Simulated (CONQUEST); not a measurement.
HgSe under changes of volume

One of the cells (28.067 Å³/atom); the others are scaled copies at fixed shape and fractional positions:

```
Hg Se
1.0
     4.29780    0.00000    0.00000
     0.00000    4.29780    0.00000
     0.00000    0.00000    6.07800
Hg Se
2 2
Direct
  0.00000 0.00000 0.00000
  0.50000 0.50000 0.50000
  0.00000 0.50000 0.25000
  0.50000 0.00000 0.75000
```

```yaml
Program: CONQUEST 1.3
Functional: PBEsol
Potentials_or_basis: PseudoDojo NC PBEsol, DZP, grid of 48 × 48 × 60 points
k_mesh: 6 × 6 × 5
Occupations: fermi-dirac, width 0.05 eV
Spin: no spin polarisation
```

| volume (Å³/atom) | energy over the lowest point (meV/atom) | pressure (GPa) |
| --- | --- | --- |
| 26.383 | 59.06 | 7.2 |
| 26.944 | 36.96 | 5.4 |
| 27.505 | 20.73 | 3.9 |
| 28.067 | 9.48 | 2.6 |
| 28.628 | 2.68 | 1.3 |
| 29.189 | 0.00 | 0.2 |
| 29.751 | ? | ? |

Task: What does the run at 29.751 Å³/atom give?

Result: Energy over the lowest point 0.81 meV/atom; pressure -0.7 GPa.

Worked out: A Birch-Murnaghan fit of order 3 (a polynomial in V^(-2/3)) to the other rows has its minimum at 29.34 Å³/atom, just outside them, with B0 = V·E''(V) = 51 GPa and B' = 5.4. It gives 0.77 meV/atom at 29.751 Å³/atom, against the run's 0.81, and -dE/dV = -0.7 GPa, against -0.7.

Energies are extrapolated to zero smearing.

Caveats: the basis of atomic orbitals isn't converged, which shifts pressures, moduli and gaps; the run breaks the cell's symmetry a little (some runs).

Run times: 7 timed runs behind this (PBEsol equation of state) needed 33 to 36 s of wall time each (median 35 s), on one thread of Intel Xeon Platinum 8488C (Sapphire Rapids). Launch command: `Conquest`. The hosts were shared, so the times are rough.
